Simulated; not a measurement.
# BaAg₂S₂: a line through an energy map

Aim: follow the energy of BaAg₂S₂ (P-3m1, No. 164; 5 atoms in the cell) along one coordinate, volume per atom, with the other held at c/a of the conventional cell = 1.782.

Program: an electronic-structure code. Level of theory: DFT PBE, scalar-relativistic, plane waves, PAW. These are calculated values, not measurements.

2 further runs of the same task are left out: 2 set aside as unsound or not needed.

### Step 1. The starting structure

Symmetry: P-3m1, No. 164, trigonal system. The conventional cell has a = 4.407 Å, b = 4.407 Å, c = 7.248 Å, α = 90.00°, β = 90.00°, γ = 120.00°. Ba (site symmetry -3m) is surrounded by 6 S at 3.15 Å. Ag (site symmetry 3m) has 4 S at 2.68 to 2.69 Å as nearest neighbours. S (site symmetry 3m) is surrounded by 4 Ag at 2.68 to 2.69 Å and 3 Ba at 3.15 Å.

As a file:

```cif
data_structure
_symmetry_space_group_name_H-M 'P 1'
_symmetry_Int_Tables_number 1
_cell_length_a 4.4070
_cell_length_b 4.4070
_cell_length_c 7.2482
_cell_angle_alpha 90.000
_cell_angle_beta 90.000
_cell_angle_gamma 120.000
_cell_volume 121.91
loop_
_atom_site_label
_atom_site_type_symbol
_atom_site_fract_x
_atom_site_fract_y
_atom_site_fract_z
_atom_site_occupancy
Ba1 Ba 0.00000 0.00000 0.00000 1
Ag1 Ag 0.33333 0.66667 0.62588 1
Ag2 Ag 0.66667 0.33333 0.37412 1
S1 S 0.33333 0.66667 0.25559 1
S2 S 0.66667 0.33333 0.74441 1
```

It is the result of an earlier relaxation at this level (volume 24.38 Å³/atom; gap on the mesh: 0.92 eV).

### Step 2. What is varied

The energy is mapped over volume and the cell's shape.

The axes are (1) volume per atom: 5 values from 20.48 to 28.28 Å³; (2) c/a of the conventional cell: 5 values from 1.518 to 1.782.

Nothing else is relaxed (fractional coordinates fixed). Energies count from the relaxed crystal. Points are written as (first, second).

### Step 3. Grid point (20.48 Å³, 1.782)

The input, input.yaml:

```yaml
crystal:
  lattice:
    - [4.0485012419, 0.0, 0.0]
    - [-2.024250621, 3.5061049227, 0.0]
    - [0.0, 0.0, 7.2144292131]
  atoms:
    - { symbol: Ba, position: [0.0, 0.0, 0.0] }
    - { symbol: Ag, position: [0.3333333333, 0.6666666667, 0.6258758059] }
    - { symbol: Ag, position: [0.6666666667, 0.3333333333, 0.3741241941] }
    - { symbol: S, position: [0.3333333333, 0.6666666667, 0.255587244] }
    - { symbol: S, position: [0.6666666667, 0.3333333333, 0.744412756] }
basis:
  ecutwfc: 420
kpoints:
  mp_grid: { grid: [9, 9, 4] }
hamiltonian:
  xc: pbe
scf:
  occupations: { method: gaussian, width: 0.05 }
output:
  forces: true
  stress: true
  eigenvalues: true
```

The run is started by

```console
dft run input.yaml --threads 1 --pin off --max-ram 2048MiB --backend cpu --events-out ev --progress --plain --runs-dir out
```

The program printed, cut to the lines that bear on the results:

```text
Warning: RAYON_NUM_THREADS=1 ignored (pool sized by the plan → 1); use --threads N
[...]
Pseudopotentials: kind: paw
Pseudopotential: Ba, paw, valence charge 10, recommended cutoff 420 eV (normal), Ba.paw
Pseudopotential: Ag, paw, valence charge 19, recommended cutoff 420 eV (normal), Ag.paw
Pseudopotential: S, paw, valence charge 6, recommended cutoff 420 eV (normal), S.paw
Functional definition: PBE
[...]
Crystal: 5 atoms, lattice volume = 102.405 Å³
Basis set: ecut = 420 eV, 2005 PW (Γ), exchange–correlation on 60×60×100 points (8 copies of the dense FFT grid, shifted against one another)
Bands: 36, of which v1, the nominal top of the filled ones, is band 30 counted from 1 (29 counted from 0)
Symmetry: 12 space group operations
Space group: P-3m1 (ITA 164), of the structure as read, at distance tolerance 4.7e-5 Å
k-points: 43 of 324
[...]
SCF iter   1: F=—  HF=-22938.458791 eV  |F-HF|=—  |Δ(HF+E_count)|=         —  Δρ=1.61e-3  dr2=1.00e-2  ethr=1.77e-3  ⟨swp⟩=8.0  Hψ=7099  notcnv=0
[...]
SCF iter   7: F=-22938.458106 eV  HF=-22938.458106 eV  |F-HF|=1.31e-9  |Δ(HF+E_count)|=   1.41e-7  Δρ=2.61e-6  dr2=9.12e-9  ethr=1.67e-10  ⟨swp⟩=7.0  Hψ=6491  notcnv=0
[...]
SCF converged after 7 iterations
Free energy (F): -22938.458106 eV
[...]
E sigma→0 (E₀):  -22938.458106 eV
Fermi energy:    12.381397 eV
[...]
--- Forces (eV/Å), atoms counted from 1 ---
  atom   1  Ba     0.00000000     0.00000000     0.00000000
  atom   2  Ag    -0.00000000     0.00000000    -0.13170574
  atom   3  Ag     0.00000000    -0.00000000     0.13170574
  atom   4  S     -0.00000000    -0.00000000    -0.01350780
  atom   5  S      0.00000000     0.00000000     0.01350780
[...]
--- Stress (GPa, compression-positive) ---
       15.482905       0.000000       0.000000
       -0.000000      15.482905       0.000000
        0.000000       0.000000       9.856814
  P = ⅓ Tr σ = 13.6075 GPa (136.075 kbar)
--- Band table (eV; the first three rows and the last of 43) ---
[...]
```

Wall time 8.3 s (1 thread of Arm Neoverse V1, shared host); peak memory 0.43 GiB.

Energy on the map's scale: 157 meV/atom.

### Step 4. The run at (22.43 Å³, 1.782)

input.yaml: that of step 3 with these lines changed.

```diff
@@ -2,5 +2,5 @@
   lattice:
-    - [4.0485012419, 0.0, 0.0]
-    - [-2.024250621, 3.5061049227, 0.0]
-    - [0.0, 0.0, 7.2144292131]
+    - [4.1731125967, 0.0, 0.0]
+    - [-2.0865562984, 3.6140215216, 0.0]
+    - [0.0, 0.0, 7.4364866473]
   atoms:
```

The run is started by

```console
dft run input.yaml --threads 1 --pin off --max-ram 2048MiB --backend cpu --events-out ev --progress --plain --runs-dir out
```

The program printed, cut to the lines that bear on the results:

```text
Warning: RAYON_NUM_THREADS=1 ignored (pool sized by the plan → 1); use --threads N
[...]
Pseudopotentials: kind: paw
Pseudopotential: Ba, paw, valence charge 10, recommended cutoff 420 eV (normal), Ba.paw
Pseudopotential: Ag, paw, valence charge 19, recommended cutoff 420 eV (normal), Ag.paw
Pseudopotential: S, paw, valence charge 6, recommended cutoff 420 eV (normal), S.paw
Functional definition: PBE
[...]
Crystal: 5 atoms, lattice volume = 112.155 Å³
Basis set: ecut = 420 eV, 2143 PW (Γ), exchange–correlation on 60×60×100 points (8 copies of the dense FFT grid, shifted against one another)
Bands: 36, of which v1, the nominal top of the filled ones, is band 30 counted from 1 (29 counted from 0)
Symmetry: 12 space group operations
Space group: P-3m1 (ITA 164), of the structure as read, at distance tolerance 4.8e-5 Å
k-points: 43 of 324
[...]
SCF iter   1: F=—  HF=-22939.009975 eV  |F-HF|=—  |Δ(HF+E_count)|=         —  Δρ=1.39e-3  dr2=8.48e-3  ethr=1.77e-3  ⟨swp⟩=8.0  Hψ=7135  notcnv=0
[...]
SCF iter   7: F=-22939.009766 eV  HF=-22939.009766 eV  |F-HF|=2.55e-9  |Δ(HF+E_count)|=   2.64e-7  Δρ=2.70e-6  dr2=1.45e-8  ethr=1.67e-10  ⟨swp⟩=7.6  Hψ=6758  notcnv=0
[...]
SCF converged after 7 iterations
Free energy (F): -22939.009766 eV
[...]
E sigma→0 (E₀):  -22939.009766 eV
Fermi energy:    10.801912 eV
[...]
--- Forces (eV/Å), atoms counted from 1 ---
  atom   1  Ba     0.00000000     0.00000000     0.00000000
  atom   2  Ag    -0.00000000    -0.00000000    -0.08219983
  atom   3  Ag     0.00000000     0.00000000     0.08219983
  atom   4  S     -0.00000000     0.00000000     0.04733029
  atom   5  S     -0.00000000    -0.00000000    -0.04733029
[...]
--- Stress (GPa, compression-positive) ---
        6.823054      -0.000000      -0.000000
        0.000000       6.823054      -0.000000
       -0.000000      -0.000000       1.936113
  P = ⅓ Tr σ = 5.1941 GPa (51.941 kbar)
--- Band table (eV; the first three rows and the last of 43) ---
[...]
```

Run time: 10 s. Hardware: 1 thread of Arm Neoverse V1, shared host; peak memory 0.44 GiB.

Energy on the map's scale: 46 meV/atom.

### Step 5. The run at (24.38 Å³, 1.782)

input.yaml: that of step 4 with these lines changed.

```diff
@@ -2,5 +2,5 @@
   lattice:
-    - [4.1731125967, 0.0, 0.0]
-    - [-2.0865562984, 3.6140215216, 0.0]
-    - [0.0, 0.0, 7.4364866473]
+    - [4.2907545538, 0.0, 0.0]
+    - [-2.1453772769, 3.715902445, 0.0]
+    - [0.0, 0.0, 7.6461246149]
   atoms:
```

The run is started by

```console
dft run input.yaml --threads 1 --pin off --max-ram 2048MiB --backend cpu --events-out ev --progress --plain --runs-dir out
```

The program printed, cut to the lines that bear on the results:

```text
Warning: RAYON_NUM_THREADS=1 ignored (pool sized by the plan → 1); use --threads N
[...]
Pseudopotentials: kind: paw
Pseudopotential: Ba, paw, valence charge 10, recommended cutoff 420 eV (normal), Ba.paw
Pseudopotential: Ag, paw, valence charge 19, recommended cutoff 420 eV (normal), Ag.paw
Pseudopotential: S, paw, valence charge 6, recommended cutoff 420 eV (normal), S.paw
Functional definition: PBE
[...]
Crystal: 5 atoms, lattice volume = 121.910 Å³
Basis set: ecut = 420 eV, 2371 PW (Γ), exchange–correlation on 60×60×108 points (8 copies of the dense FFT grid, shifted against one another)
Bands: 36, of which v1, the nominal top of the filled ones, is band 30 counted from 1 (29 counted from 0)
Symmetry: 12 space group operations
Space group: P-3m1 (ITA 164), of the structure as read, at distance tolerance 5.0e-5 Å
k-points: 43 of 324
[...]
SCF iter   1: F=—  HF=-22939.153427 eV  |F-HF|=—  |Δ(HF+E_count)|=         —  Δρ=1.19e-3  dr2=5.97e-3  ethr=1.77e-3  ⟨swp⟩=8.2  Hψ=7179  notcnv=0
[...]
SCF iter   7: F=-22939.154253 eV  HF=-22939.154253 eV  |F-HF|=1.12e-8  |Δ(HF+E_count)|=   4.06e-7  Δρ=2.68e-6  dr2=1.81e-8  ethr=1.67e-10  ⟨swp⟩=7.5  Hψ=6789  notcnv=0
[...]
SCF converged after 7 iterations
Free energy (F): -22939.154253 eV
[...]
E sigma→0 (E₀):  -22939.154253 eV
Fermi energy:    9.472720 eV
[...]
--- Forces (eV/Å), atoms counted from 1 ---
  atom   1  Ba     0.00000000    -0.00000000     0.00000000
  atom   2  Ag    -0.00000000     0.00000000    -0.03462333
  atom   3  Ag     0.00000000    -0.00000000     0.03462333
  atom   4  S      0.00000000    -0.00000000     0.06127812
  atom   5  S      0.00000000     0.00000000    -0.06127812
[...]
--- Stress (GPa, compression-positive) ---
        1.382745       0.000000       0.000000
        0.000000       1.382745       0.000000
       -0.000000       0.000000      -2.887689
  P = ⅓ Tr σ = -0.0407 GPa (-0.407 kbar)
--- Band table (eV; the first three rows and the last of 43) ---
[...]
```

Wall time 11 s (1 thread of Arm Neoverse V1, shared host); peak memory 0.45 GiB.

On the map this point reads 17 meV/atom.

### Step 6. Changing settings: ecutrho_ratio 12, accuracy low, ecutwfc left out

input.yaml: that of step 5 with these lines changed.

```diff
@@ -12,3 +12,3 @@
 basis:
-  ecutwfc: 420
+  ecutrho_ratio: 12
 kpoints:
@@ -21,3 +21,4 @@
   forces: true
+  eigenvalues: true
   stress: true
-  eigenvalues: true
+accuracy: low
```

The run is started by

```console
dft run input.yaml --threads 1 --pin off --max-ram 2048MiB --backend cpu --events-out ev --progress --plain --runs-dir out
```

The program printed, cut to the lines that bear on the results:

```text
Warning: RAYON_NUM_THREADS=1 ignored (pool sized by the plan → 1); use --threads N
[...]
Pseudopotentials: kind: paw
Pseudopotential: Ba, paw, valence charge 10, recommended cutoff 420 eV (normal), Ba.paw
Pseudopotential: Ag, paw, valence charge 19, recommended cutoff 420 eV (normal), Ag.paw
Pseudopotential: S, paw, valence charge 6, recommended cutoff 420 eV (normal), S.paw
Functional definition: PBE
[...]
Crystal: 5 atoms, lattice volume = 121.910 Å³
Basis set: ecut = 420 eV, 2371 PW (Γ), exchange–correlation on 100×100×180 points (8 copies of the dense FFT grid, shifted against one another)
Bands: 36, of which v1, the nominal top of the filled ones, is band 30 counted from 1 (29 counted from 0)
Symmetry: 12 space group operations
Space group: P-3m1 (ITA 164), of the structure as read, at distance tolerance 5.0e-5 Å
k-points: 43 of 324
[...]
SCF iter   1: F=—  HF=-22939.153439 eV  |F-HF|=—  |Δ(HF+E_count)|=         —  Δρ=1.19e-3  dr2=5.97e-3  ethr=1.77e-3  ⟨swp⟩=8.2  Hψ=7179  notcnv=0
[...]
SCF iter   7: F=-22939.154255 eV  HF=-22939.154255 eV  |F-HF|=1.12e-8  |Δ(HF+E_count)|=   4.08e-7  Δρ=2.69e-6  dr2=1.82e-8  ethr=1.67e-10  ⟨swp⟩=7.5  Hψ=6773  notcnv=0
[...]
SCF converged after 7 iterations
Free energy (F): -22939.154255 eV
[...]
E sigma→0 (E₀):  -22939.154255 eV
Fermi energy:    9.472721 eV
[...]
--- Forces (eV/Å), atoms counted from 1 ---
  atom   1  Ba     0.00000000    -0.00000000     0.00000000
  atom   2  Ag    -0.00000000     0.00000000    -0.03462346
  atom   3  Ag     0.00000000    -0.00000000     0.03462346
  atom   4  S      0.00000000    -0.00000000     0.06127913
  atom   5  S     -0.00000000     0.00000000    -0.06127913
[...]
--- Stress (GPa, compression-positive) ---
        1.382746       0.000000       0.000000
        0.000000       1.382746       0.000000
       -0.000000       0.000000      -2.887688
  P = ⅓ Tr σ = -0.0407 GPa (-0.407 kbar)
--- Band table (eV; the first three rows and the last of 43) ---
[...]
```

It took 13 s on 1 thread of Arm Neoverse V1, shared host; peak memory 0.64 GiB.

| run | ending | energy change | pressure (GPa) | gap (eV) | force (eV/Å) | cycles | time |
| --- | --- | --- | --- | --- | --- | --- | --- |
| step 5 | converged | 0 | 0.0 | 0.80 | 0.06 | 7 | 11 s |
| variant | converged | 0.0 meV/atom | 0.0 | 0.80 | 0.06 | 7 | 13 s |

Changing the numerical grids and accuracy level hardly moves the energy: 0.0 meV/atom.

### Step 7. Point (26.33 Å³, 1.782)

input.yaml: that of step 5 with these lines changed.

```diff
@@ -2,5 +2,5 @@
   lattice:
-    - [4.2907545538, 0.0, 0.0]
-    - [-2.1453772769, 3.715902445, 0.0]
-    - [0.0, 0.0, 7.6461246149]
+    - [4.4022767122, 0.0, 0.0]
+    - [-2.2011383561, 3.8124834673, 0.0]
+    - [0.0, 0.0, 7.8448571012]
   atoms:
```

The run is started by

```console
dft run input.yaml --threads 1 --pin off --max-ram 2048MiB --backend cpu --events-out ev --progress --plain --runs-dir out
```

The program printed, cut to the lines that bear on the results:

```text
Warning: RAYON_NUM_THREADS=1 ignored (pool sized by the plan → 1); use --threads N
[...]
Pseudopotentials: kind: paw
Pseudopotential: Ba, paw, valence charge 10, recommended cutoff 420 eV (normal), Ba.paw
Pseudopotential: Ag, paw, valence charge 19, recommended cutoff 420 eV (normal), Ag.paw
Pseudopotential: S, paw, valence charge 6, recommended cutoff 420 eV (normal), S.paw
Functional definition: PBE
[...]
Crystal: 5 atoms, lattice volume = 131.665 Å³
Basis set: ecut = 420 eV, 2589 PW (Γ), exchange–correlation on 60×60×108 points (8 copies of the dense FFT grid, shifted against one another)
Bands: 36, of which v1, the nominal top of the filled ones, is band 30 counted from 1 (29 counted from 0)
Symmetry: 12 space group operations
Space group: P-3m1 (ITA 164), of the structure as read, at distance tolerance 5.1e-5 Å
k-points: 43 of 324
[...]
SCF iter   1: F=—  HF=-22939.043118 eV  |F-HF|=—  |Δ(HF+E_count)|=         —  Δρ=1.03e-3  dr2=5.35e-3  ethr=1.77e-3  ⟨swp⟩=8.0  Hψ=7178  notcnv=0
[...]
SCF iter   7: F=-22939.044181 eV  HF=-22939.044181 eV  |F-HF|=3.65e-8  |Δ(HF+E_count)|=   7.08e-7  Δρ=3.34e-6  dr2=2.65e-8  ethr=1.67e-10  ⟨swp⟩=8.7  Hψ=7232  notcnv=0
[...]
SCF converged after 7 iterations
Free energy (F): -22939.044181 eV
[...]
E sigma→0 (E₀):  -22939.044181 eV
Fermi energy:    8.344300 eV
[...]
--- Forces (eV/Å), atoms counted from 1 ---
  atom   1  Ba     0.00000000    -0.00000000     0.00000000
  atom   2  Ag     0.00000000    -0.00000000     0.00826997
  atom   3  Ag     0.00000000     0.00000000    -0.00826997
  atom   4  S     -0.00000000    -0.00000000     0.05093577
  atom   5  S      0.00000000     0.00000000    -0.05093577
[...]
--- Stress (GPa, compression-positive) ---
       -2.069665       0.000000       0.000000
        0.000000      -2.069665       0.000000
        0.000000       0.000000      -5.825424
  P = ⅓ Tr σ = -3.3216 GPa (-33.216 kbar)
--- Band table (eV; the first three rows and the last of 43) ---
[...]
```

It took 13 s on 1 thread of Arm Neoverse V1, shared host; peak memory 0.46 GiB.

Energy on the map's scale: 39 meV/atom.

### Step 8. The run at (28.28 Å³, 1.782)

input.yaml: that of step 7 with these lines changed.

```diff
@@ -2,5 +2,5 @@
   lattice:
-    - [4.4022767122, 0.0, 0.0]
-    - [-2.2011383561, 3.8124834673, 0.0]
-    - [0.0, 0.0, 7.8448571012]
+    - [4.5083647849, 0.0, 0.0]
+    - [-2.2541823925, 3.9043584332, 0.0]
+    - [0.0, 0.0, 8.0339060466]
   atoms:
```

The run is started by

```console
dft run input.yaml --threads 1 --pin off --max-ram 2048MiB --backend cpu --events-out ev --progress --plain --runs-dir out
```

The program printed, cut to the lines that bear on the results:

```text
Warning: RAYON_NUM_THREADS=1 ignored (pool sized by the plan → 1); use --threads N
[...]
Pseudopotentials: kind: paw
Pseudopotential: Ba, paw, valence charge 10, recommended cutoff 420 eV (normal), Ba.paw
Pseudopotential: Ag, paw, valence charge 19, recommended cutoff 420 eV (normal), Ag.paw
Pseudopotential: S, paw, valence charge 6, recommended cutoff 420 eV (normal), S.paw
Functional definition: PBE
[...]
Crystal: 5 atoms, lattice volume = 141.415 Å³
Basis set: ecut = 420 eV, 2721 PW (Γ), exchange–correlation on 64×64×108 points (8 copies of the dense FFT grid, shifted against one another)
Bands: 36, of which v1, the nominal top of the filled ones, is band 30 counted from 1 (29 counted from 0)
Symmetry: 12 space group operations
Space group: P-3m1 (ITA 164), of the structure as read, at distance tolerance 5.2e-5 Å
k-points: 43 of 324
[...]
SCF iter   1: F=—  HF=-22938.773206 eV  |F-HF|=—  |Δ(HF+E_count)|=         —  Δρ=9.19e-4  dr2=4.51e-3  ethr=1.77e-3  ⟨swp⟩=8.2  Hψ=7301  notcnv=0
[...]
SCF iter   7: F=-22938.774739 eV  HF=-22938.774739 eV  |F-HF|=8.43e-8  |Δ(HF+E_count)|=   1.17e-6  Δρ=4.02e-6  dr2=3.30e-8  ethr=1.67e-10  ⟨swp⟩=8.5  Hψ=7498  notcnv=0
[...]
SCF converged after 7 iterations
Free energy (F): -22938.774739 eV
[...]
E sigma→0 (E₀):  -22938.774739 eV
Fermi energy:    7.378009 eV
[...]
--- Forces (eV/Å), atoms counted from 1 ---
  atom   1  Ba    -0.00000000     0.00000000     0.00000000
  atom   2  Ag     0.00000000    -0.00000000     0.04564300
  atom   3  Ag    -0.00000000     0.00000000    -0.04564300
  atom   4  S      0.00000000    -0.00000000     0.02856443
  atom   5  S     -0.00000000     0.00000000    -0.02856443
[...]
--- Stress (GPa, compression-positive) ---
       -4.264798       0.000000      -0.000000
        0.000000      -4.264798       0.000000
       -0.000000       0.000000      -7.588805
  P = ⅓ Tr σ = -5.3728 GPa (-53.728 kbar)
--- Band table (eV; the first three rows and the last of 43) ---
[...]
```

It took 13 s on 1 thread of Arm Neoverse V1, shared host; peak memory 0.48 GiB.

Energy on the map's scale: 93 meV/atom.

### Step 9. Results

| volume per atom (Å³) | step | energy (meV/atom) | slope (meV/atom per Å³) | pressure (GPa) | band gap on the k-mesh (eV) | largest force on an atom (eV/Å) |
| --- | --- | --- | --- | --- | --- | --- |
| 20.48 | 3 | 157 | −85 | 13.6 | 1.05 | 0.132 |
| 22.43 | 4 | 46 | −32 | 5.2 | 0.92 | 0.082 |
| 24.38 | 5 | 17 | 0 | 0.0 | 0.80 | 0.061 |
| 26.33 | 7 | 39 | 21 | −3.3 | 0.70 | 0.051 |
| 28.28 | 8 | 93 | 34 | −5.4 | 0.62 | 0.046 |

Energies count from the relaxed crystal. Slopes come from the forces (and the stress, where the cell changes), not from differences of energies.

| run | outcome |
| --- | --- |
| step 6, run with ecutrho_ratio 12, accuracy low, ecutwfc left out (against step 5) | 0.0 meV/atom |

The lowest point of the line is at 24.38 Å³, 17 meV/atom from the zero. A fit to energies and slopes at the lowest point and its two neighbours puts the minimum at 24.362 Å³, with a curvature of about 13 meV/atom per (Å³)². V·d²E/dV² there is about 51 GPa, a bulk modulus under this line's constraint. The well is lopsided: two grid steps out, the energy rises by 139 meV/atom towards smaller values and 76 meV/atom towards larger ones. The highest point computed, at 20.48 Å³, lies 139 meV/atom above the lowest. This is one cut through a surface in two coordinates; the map's lowest point lies off it. With the other coordinates free, the energies away from the reference would be the same or lower.

The gaps are Kohn-Sham values of a semilocal functional, not quasiparticle or optical gaps. Such gaps usually fall short of the measured ones.
